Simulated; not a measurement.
## PbSe with Te replacing Se: Gradients around a point defect

Defect: Te replacing Se, neutral cell, 54 atoms; a supercell of PbSe (rock salt type, Fm-3m) built from an entry of the Crystallography Open Database (COD), with all atoms left at the host's positions.

Space group Fm-3m (No. 225); a = 18.3639 Å.

```csv
site,Wyckoff,site symmetry,x,y,z
Pb1,32f,.3m,0.3333,0.8333,0.8333
Pb2,24e,4m.m,0.5000,0.0000,0.8333
Pb6,48h,m.m2,0.8333,0.1667,0.0000
Pb27,4a,m-3m,0.0000,0.5000,0.5000
Te,4b,m-3m,0.5000,0.0000,0.0000
Se29,48i,m.m2,0.6667,0.1667,0.0000
Se32,32f,.3m,0.8333,0.1667,0.1667
Se42,24e,4m.m,0.0000,0.5000,0.3333
```

One atom of each set is listed; the run and its k-mesh use a cell of 54 atoms with edges of 12.99, 12.99, 12.99 Å.

Level of theory: DFT, PBE, plane waves and PAW, scalar-relativistic, 420 eV cutoff, Γ-centred 2×2×2 k-points, Fermi–Dirac smearing 0.01 eV.

V_zz is the principal component of the electric field gradient with the largest magnitude, and η = (V_xx − V_yy)/V_zz.

(1) List the sites by distance from the defect with their parameters.

Answers

(1) The run is not spin-polarised.

| site | atoms alike | distance (Å) | to the next image (Å) | V_zz (10²¹ V/m²) | η |
| --- | --- | --- | --- | --- | --- |
| Te | 1 | 0.00 | 12.99 | 0.00 | – |
| Pb2 | 6 | 3.06 | 11.04 | -7.01 | 0.00 |
| Se29 | 12 | 4.33 | 8.66 | 0.33 | 0.03 |
| Pb1 | 8 | 5.30 | 9.18 | -0.033 | 0.00 |
| Se42 | 6 | 6.12 | 9.68 | -0.44 | 0.00 |
| Pb6 | 12 | 6.84 | 6.84 | 0.13 | 0.04 |
| Se32 | 8 | 7.50 | 7.50 | -0.042 | 0.00 |
| Pb27 | 1 | 9.18 | 9.18 | 0.00 | – |

In the pure host every site is cubic and has no gradient, so all of these come from the defect and its images; values under about 0.05 can also be numerical noise.

The impurity has 6 Pb at 3.06 Å.

The defect repeats with the cell of 54 atoms, so it feels its images. Pb6, Se32 and Pb27 lie about as near to a second image as to the first, so V_zz and η there (zeros too) aren't those beside a lone defect. Spin–orbit coupling is left out, which by the program's warning shifts gradients at and beside heavy atoms such as Pb by some per cent, and by up to a factor of two. With a gap of 0.3 eV on this mesh, small gradients can still move by 0.1 × 10²¹ V/m² or more as the k-mesh gets denser. The neighbours have not yet relaxed around the defect (largest force 0.56 eV/Å), and relaxing can change the values around it severalfold.

The run took 1.7 min of wall time (6.6 min of CPU time) and 7.5 GiB at its peak, on 4 threads of Arm Neoverse V2 (aarch64; 8 cores open to the job, memory cap 10.0 GiB, no GPU), a shared host with a load of 0.7 a core.
